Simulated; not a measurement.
Deforming BiF3

```xyz
4
Lattice="0.0000 2.8927 2.8927 2.8927 0.0000 2.8927 2.8927 2.8927 0.0000" Properties=species:S:1:pos:R:3 pbc="T T T"
Bi    0.0000    0.0000    0.0000
F     2.8927    2.8927    2.8927
F     1.4463    1.4463    1.4463
F     4.3390    4.3390    4.3390
```

Atoms are numbered in the order listed.

The geometry is COD entry 7202529, unchecked; take it as a test cell.

Spin–orbit coupling is left out, though it moves levels of the heavy atoms by tenths of an eV or more.

Computed with DFT, LDA, all-electron LAPW, scalar-relativistic.

Numerical set-up: a Γ-centred 8×8×8 k mesh, Fermi–Dirac smearing of 0.01 eV, basis error target 0.5 meV/atom, no spin polarisation.

The unchanged cell is at -11.24 GPa.

x, y and z are the Cartesian axes of the cell as listed; fractional coordinates follow a strain, and an engineering shear is twice the off-diagonal strain component.

With equal xy, yz and zx engineering shear strains of -2 %: energy change +3 meV/atom; stress change (xx, yy, zz, yz, xz, xy) 0.20, 0.20, 0.20, 1.54, 1.54, 1.54 GPa, compression positive; change of the force on F3 (-0.071, -0.071, -0.071) eV/Å; gap on the k mesh 3.87 → 3.86 eV.

With this change (equal xy, yz and zx engineering shear strains of -1 %), what becomes of the energy and stress and forces and gap?

Energy change under 1 meV/atom; stress change (xx, yy, zz, yz, xz, xy) 0.05, 0.05, 0.05, 0.74, 0.74, 0.74 GPa, compression positive; change of the force on F3 (-0.037, -0.037, -0.037) eV/Å; gap on the k mesh 3.87 → 3.87 eV.

With equal xy, yz and zx engineering shear strains of +1 %: energy change under 1 meV/atom; stress change (xx, yy, zz, yz, xz, xy) 0.05, 0.05, 0.05, -0.69, -0.69, -0.69 GPa, compression positive; change of the force on F3 (0.040, 0.040, 0.040) eV/Å; gap on the k mesh 3.87 → 3.87 eV.

With this change (equal xy, yz and zx engineering shear strains of +2 %), what becomes of the energy and stress and forces and gap?

Energy change +3 meV/atom; stress change (xx, yy, zz, yz, xz, xy) 0.19, 0.19, 0.19, -1.33, -1.33, -1.33 GPa, compression positive; change of the force on F4 (-0.081, -0.081, -0.081) eV/Å; gap on the k mesh 3.87 → 3.86 eV.

Cost: 5 timed runs behind this (inputs of 4 atoms) took 46 to 67 s of wall time each (median 66 s), on one thread of Arm Neoverse V1. Launch command: `dft run input.yaml --threads 1 --pin off --max-ram 4096MiB --backend cpu --events-out ev --progress --plain --runs-dir out`. The hosts were shared, so the times are rough. The program was a development build.
